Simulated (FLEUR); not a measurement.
Crystal: CrB2.

```
CELL_PARAMETERS angstrom
2.97000 0.00000 0.00000
-1.48500 2.57210 0.00000
0.00000 0.00000 3.07000
ATOMIC_POSITIONS crystal
Cr 0.00000 0.00000 0.00000
B 0.66667 0.33333 0.50000
B 0.33333 0.66667 0.50000
```

Base run:

| Quantity | Value |
| --- | --- |
| Program | FLEUR MaX-R8.1 (later development tree) |
| Functional | PBEsol |
| Potentials or basis | all-electron |
| Basis | FLAPW |
| Kmax | 4.83 1/bohr |
| k mesh | 8 × 8 × 7 |
| Occupations | fermi-dirac, width 0.05 eV |
| Spin | collinear spin, ferromagnetic start |
| Starting moments | [3.001, 0.0, 0.0] μB |
| Hubbard terms | Cr d U = 0.0 eV |

Its results: band gap on the k mesh none (metal or under the smearing width); net moment 1.07 μB per cell; site moments Cr +1.09; B -0.01 μB.

The run is repeated on the same cell with these changes: hubbard terms from Cr d U = 0.0 eV to Cr d U = 3 eV. What comes out?

Band gap on the k mesh none (metal or under the smearing width); net moment 2.31 μB per cell; site moments Cr +2.49; B -0.07 μB.

Caveats: a cell with one magnetic atom can't hold antiferromagnetic order, which such compounds often take; the U is typed as a test and isn't derived for this compound.

Of two timed runs behind this (PBEsol+U single point; inputs of 3 atoms), the shorter needed 99 s of wall time and the longer 2.5 min, on one thread of Arm Neoverse V1. Launch command: `inpgen -f crystal.txt -profile fastHighL; fleur_MPI`. The hosts were shared, so the times are rough.
